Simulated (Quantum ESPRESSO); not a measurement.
## SbAs under changes of volume

One of the cells (25.347 Å³/atom); the others are scaled copies at fixed shape and fractional positions:

```
CELL_PARAMETERS angstrom
2.01275 1.16206 3.61233
-2.01275 1.16206 3.61233
0.00000 -2.32412 3.61233
ATOMIC_POSITIONS crystal
Sb 0.50000 0.50000 0.50000
As 0.00000 0.00000 0.00000
```

Measurements of this composition are mostly on another form, of space group No. 160.

```yaml
Program: Quantum ESPRESSO 7.5
Functional: PBE
Potentials_or_basis: SSSP 1.3 efficiency PBE
Cutoff: 748 eV
Density_cutoff: 5987 eV
k_mesh: 8 × 8 × 8
Occupations: fermi-dirac, width 0.05 eV
Spin: no spin polarisation
```

```csv
volume (Å³/atom),energy over the lowest point (meV/atom),pressure (GPa)
23.826,10.15,3.2
24.333,2.60,1.6
24.840,0.00,0.1
25.347,1.80,-1.2
25.854,7.48,-2.3
26.361,16.61,-3.4
26.868,?,?
```

What does the run at 26.868 Å³/atom give?

Energy over the lowest point 28.81 meV/atom; pressure -4.3 GPa.

Worked out: A Birch-Murnaghan fit of order 3 (a polynomial in V^(-2/3)) to the other rows has its minimum at 24.88 Å³/atom with B0 = V·E''(V) = 67 GPa and B' = 4.9 at fixed shape and positions, which overstates the stiffness. It gives 28.79 meV/atom at 26.868 Å³/atom, against the run's 28.81, and -dE/dV = -4.3 GPa, against -4.3.

Energies are extrapolated to zero smearing.

Cost: 7 timed runs behind this (PBE single point; inputs of 2 atoms) took 28 to 31 s of wall time each (median 29 s), on one thread of Intel Xeon 6975P-C (Granite Rapids). Launch command: `OMP_NUM_THREADS=1 pw.x -in pw.in > pw.out`. The hosts were shared with other jobs.
